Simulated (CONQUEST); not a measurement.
The system is Zr3Au.

```
CELL_PARAMETERS angstrom
5.48600 0.00000 0.00000
0.00000 5.48600 0.00000
0.00000 0.00000 5.48600
ATOMIC_POSITIONS crystal
Au 0.50000 0.50000 0.50000
Au 0.00000 0.00000 0.00000
Zr 0.25000 0.50000 0.00000
Zr 0.75000 0.50000 0.00000
Zr 0.00000 0.25000 0.50000
Zr 0.50000 0.00000 0.25000
Zr 0.00000 0.75000 0.50000
Zr 0.50000 0.00000 0.75000
```

| Property | Result |
| --- | --- |
| Program | CONQUEST 1.3 |
| Task | single point |
| Functional | PBE |
| Potentials or basis | PseudoDojo NC PBE, DZP, grid cutoff 120 Ha |
| k mesh | 5 × 5 × 5 |
| Occupations | fermi-dirac, width 0.05 eV |
| Spin | no spin polarisation |

On this cell: pressure 3.4 GPa; largest force zero by symmetry; band gap on the k mesh none (metal or under the smearing width).

The same run follows on a disturbed copy (atoms moved at random, drawn with an rms of 0.05 Å):

```
Au Zr
1.0
     5.48600    0.00000    0.00000
     0.00000    5.48600    0.00000
     0.00000    0.00000    5.48600
Au Zr
2 6
Direct
  0.51214 0.50232 0.49788
  0.00491 0.99658 0.00412
  0.25254 0.50999 0.99989
  0.75109 0.49036 0.00023
  0.01009 0.25489 0.50235
  0.49607 0.99858 0.25109
  0.99747 0.75571 0.49903
  0.50083 0.99728 0.75318
```

Question: What does the disturbed cell give?

Answer: The energy (extrapolated to zero smearing) moves by +6.6 meV/atom; pressure 3.5 GPa; largest force 0.450 eV/Å; band gap on the k mesh none (metal or under the smearing width).

Forces on the atoms (eV/Å):
```
Au  -0.324 -0.103  0.105
Au  -0.203  0.189 -0.132
Zr  -0.051 -0.447  0.007
Zr   0.161  0.285 -0.020
Zr  -0.216 -0.008 -0.015
Zr   0.273  0.091  0.117
Zr   0.235 -0.136  0.092
Zr   0.117  0.134 -0.151
```

Stress tensor (GPa, compression positive):
```
 3.47  0.06 -0.05
 0.06  3.44  0.03
-0.05  0.03  3.44
```

Caveats: the basis of atomic orbitals isn't converged, which shifts pressures, moduli and gaps.

Cost: of two timed runs behind this (PBE single point), the shorter needed 2.9 min of wall time and the longer 4 min, on one thread of Intel Xeon Platinum 8488C (Sapphire Rapids). Launch command: `OMP_NUM_THREADS=1 Conquest`. The hosts were shared with other jobs.
